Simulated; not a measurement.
Set up this calculation, as the native input.

| Item | Value |
| --- | --- |
| Task | band structure |
| Functional | PBEsol |
| Potentials or basis | built-in PAW |
| Cutoff | 420 eV (not typed: the program's choice for these potentials) |
| k mesh | 8 × 8 × 6 |
| Occupations | fermi-dirac, width 0.05 eV |
| Spin | no spin polarisation |
| Path | [["G", "X", "M", "G", "Z", "R", "A", "Z"], ["X", "R"], ["M", "A"]] |
| Points for each segment of the path | 14 |

Ta2CN:

```xyz
4
Lattice="3.1468 0.0000 0.0000 0.0000 3.1468 0.0000 0.0000 0.0000 4.4577" Properties=species:S:1:pos:R:3 pbc="T T T"
Ta    1.5734    1.5734    2.2288
Ta    0.0000    0.0000    0.0000
N     1.5734    1.5734    0.0000
C     0.0000    0.0000    2.2288
```

The cell comes from a database or a generator and needn't be the stable form of this composition.

These files were run (other wordings do the same):

input.yaml

```yaml
crystal:
  lattice:
    - [3.146767, 0.0, 0.0]
    - [0.0, 3.146767, 0.0]
    - [0.0, 0.0, 4.4577]
  atoms:
    - { symbol: Ta, position: [0.5, 0.5, 0.5] }
    - { symbol: Ta, position: [0.0, 0.0, 0.0] }
    - { symbol: "N", position: [0.5, 0.5, 0.0] }
    - { symbol: C, position: [0.0, 0.0, 0.5] }
hamiltonian:
  xc: pbesol
  pseudopotentials: { kind: paw }
kpoints:
  mp_grid: { grid: [8, 8, 6] }
  band_path:
    path:
      - [[0.0, 0.0, 0.0], [0.0, 0.5, 0.0], [0.5, 0.5, 0.0], [0.0, 0.0, 0.0], [0.0, 0.0, 0.5], [0.0, 0.5, 0.5], [0.5, 0.5, 0.5], [0.0, 0.0, 0.5]]
      - [[0.0, 0.5, 0.0], [0.0, 0.5, 0.5]]
      - [[0.5, 0.5, 0.0], [0.5, 0.5, 0.5]]
    npoints: 14
scf:
  occupations: { method: fermi_dirac, width: 0.05 }
  n_extra_bands: 10
output:
  forces: true
  stress: true
  eigenvalues: true
  fatbands: true
```

Potentials or basis: built-in PAW.

The run is started by

```console
$ dft run input.yaml --threads 2 --pin off --max-ram 5632MiB --backend cpu --events-out ev --progress --plain --runs-dir out
```

Results of the run:

The pressure is -10.2 GPa and the band gap on the k mesh is none (metal or under the smearing width).

Caveat: the pressure holds a Pulay correction of +0.4 GPa for the finite cutoff; spin-orbit coupling is left out, which moves the levels of the heavy elements; the PAW data sets come from PBE, with cores solved anew for the run's functional, which leaves a small shift of forces and pressure.

Wall time 2.3 s on 2 threads of Intel(R) Xeon(R) 6975P-C (Granite Rapids) (shared host), peak memory 0.38 GiB.
